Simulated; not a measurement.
**InSe$_{2}$ (P4/nmm), one atom moved over a plane**

These are results of an electronic-structure code, DFT PBE, scalar-relativistic, plane waves, PAW, not measurements. Settings: plane waves to 420 eV, k-mesh 12×12×6 (Γ-centred), Gaussian smearing 0.15 eV. No spin polarisation. Energies are free energies at this smearing, counted from the undisturbed cell; pressure is positive in compression.

Reference structure (relaxed at this level; with this scan's settings it stands at -0.1 GPa; it needn't be the usual structure):

```
CELL_PARAMETERS angstrom
3.88739 0.00000 0.00000
0.00000 3.88739 0.00000
0.00000 0.00000 9.73253
ATOMIC_POSITIONS crystal
In 0.00000 0.50000 0.70359
In 0.50000 0.00000 0.29641
Se 0.00000 0.50000 0.36579
Se 0.50000 0.00000 0.63421
Se 0.00000 0.00000 0.00000
Se 0.50000 0.50000 0.00000
```

Atom 3 (Se) is moved by p along (1.000, 0.000, 0.000) and q along (0.000, 0.000, 1.000) (Å), all else fixed. Points are written (p, q).

Energy above the undisturbed cell in eV/cell (a dash: not computed):

```
 p \ q  -0.200  -0.100  0.000  0.100  0.200
-0.200    0.13    0.09      ?   0.08   0.12
-0.100    0.06       –   0.02      –   0.08
 0.000       ?       –   0.00      –   0.06
 0.100    0.06       –   0.02      –   0.08
 0.200    0.13    0.09      ?   0.08   0.12
```

Problem. Fill in the withheld energies.

Solution. (-0.200, 0.000): 0.07; (0.000, -0.200): 0.05; (0.200, 0.000): 0.07.

Cost: 11 of the runs behind this (PBE single point; inputs of 6 atoms) needed 14 to 66 s of wall time each (median 33 s), on 1 to 2 threads of AMD EPYC 9R45 (Zen 5) or Intel Xeon Platinum 8375C (Ice Lake). Launch command of the longest: `dft run input.yaml --threads 1 --pin off --max-ram 2560MiB --backend cpu --events-out ev --progress --plain --runs-dir out`. The hosts were shared, so the times are rough. The program was a development build.
